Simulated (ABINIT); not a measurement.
Runs of ABINIT 10.8.3 (patched build) on SiC (Moissanite 3C). It takes space group F-43m (No. 216, cubic). The conventional cell has a = 4.358 Å, b = 4.358 Å, c = 4.358 Å, α = 90.00°, β = 90.00°, γ = 90.00°. Si (site symmetry -43m) is surrounded by 4 C at 1.89 Å. Around C (site symmetry -43m) lie 4 Si at 1.89 Å. 

| task | level | potentials or basis | k mesh | cutoff (eV) | smearing | fine-grid cutoff | most SCF steps | thinning of the exchange mesh (fockdownsampling) | mesh quality | gap on the mesh (eV) | pressure (GPa) | V0 of scaled cells (Å³/atom) | B0 (GPa) |
| --- | --- | --- | --- | --- | --- | --- | --- | --- | --- | --- | --- | --- | --- |
| equation of state | RPBE | JTH PAW PBE v2.0 | 10 × 10 × 10 | 544 | fermi-dirac 0.05 eV | 1088.46 eV | - | - | not flagged | - | - | 10.63 | 207 |
| band structure | revPBE | JTH PAW PBE v2.0 | 10 × 10 × 10 | 544 | fermi-dirac 0.05 eV | 1088.46 eV | - | - | not flagged | 1.37 | 5.0 | - | - |
| band structure | OLYP | PseudoDojo NC SR PBE v0.4.1 standard | 10 × 10 × 10 | 1116 | fermi-dirac 0.05 eV | - | - | - | not flagged | 1.49 | -2.2 | - | - |
| band structure | SCAN | JTH PAW PBE v2.0 | 10 × 10 × 10 | 653 | fermi-dirac 0.05 eV | 1251.72 eV | - | - | not flagged | (b) | - | - | - |
| single point | PBE0-1/3 | SPMS NC PBE v1.0 | 8 × 8 × 8 | 816 | fixed | - | 60 | 2 × 2 × 2 | not flagged | 3.59 | - | - | - |
| band structure | LDA | PseudoDojo NC SR LDA v0.4 stringent | 10 × 10 × 10 | 1116 | fermi-dirac 0.05 eV | - | - | - | not flagged | 1.33 | -4.9 | - | - |
| equation of state | AM05 | JTH PAW PBE v2.0 | 10 × 10 × 10 | 544 | fermi-dirac 0.05 eV | 1088.46 eV | - | - | not flagged | - | - | 10.30 | 221 |
| band structure | RPBE | JTH PAW PBE v2.0 | 10 × 10 × 10 | 544 | fermi-dirac 0.05 eV | 1088.46 eV | - | - | not flagged | 1.38 | 5.7 | - | - |
| single point | PBE | JTH PAW PBE v2.0 | 6 × 6 × 6 | 544 | fermi-dirac 0.05 eV | 1088.46 eV | - | - | not flagged | (a) | 2.8 | - | - |
| band structure | PBE | unnamed-code NC PBE | 10 × 10 × 10 | 1116 | fermi-dirac 0.05 eV | - | - | - | not flagged | 1.35 | 3.4 | - | - |
| equation of state | BLYP+D2 | JTH PAW PBE v2.0 | 10 × 10 × 10 | 544 | fermi-dirac 0.05 eV | 1088.46 eV | - | - | not flagged | - | - | 10.45 | 206 |
| single point | LDA | JTH PAW LDA v2.0 | 4 × 4 × 4 | 544 | fermi-dirac 0.05 eV | 1088.46 eV | - | - | coarse | 1.26 | -4.3 | - | - |

Alike in all rows: no spin polarisation; cell as given.

Task: Estimate the missing entries.

Result: (a) 1.36; (b) 1.69.

Caveats: some runs use coarse meshes; the PAW data sets were made with another functional, which shifts forces and pressure a little (some runs); pressures at fixed basis lie under the slope of the energies (some runs); the potentials were made for another functional, which shifts forces and pressure (some runs).

A k mesh can miss the band edges.

Not every run made on this cell is shown here.

Run times: 12 timed runs behind this (inputs of 2 atoms) took 1.9 s to 8.1 min of wall time each (median 48 s), on 1 to 4 threads or MPI ranks of various AMD EPYC and Arm Neoverse processors. For example: LDA single point, 1.9 s on one thread; RPBE band structure, 14 s on one thread; LDA band structure, 42 s on one thread; BLYP+D2 equation of state, 56 s on one thread; PBE band structure, 70 s on one thread; PBE0-1/3 single point, 8.1 min on 4 MPI ranks. Launch command of the longest: `mpirun --bind-to none -np 4 abinit run.abi > log 2>&1`. Each time covers all that its run computed. The hosts were shared, so the times are rough.
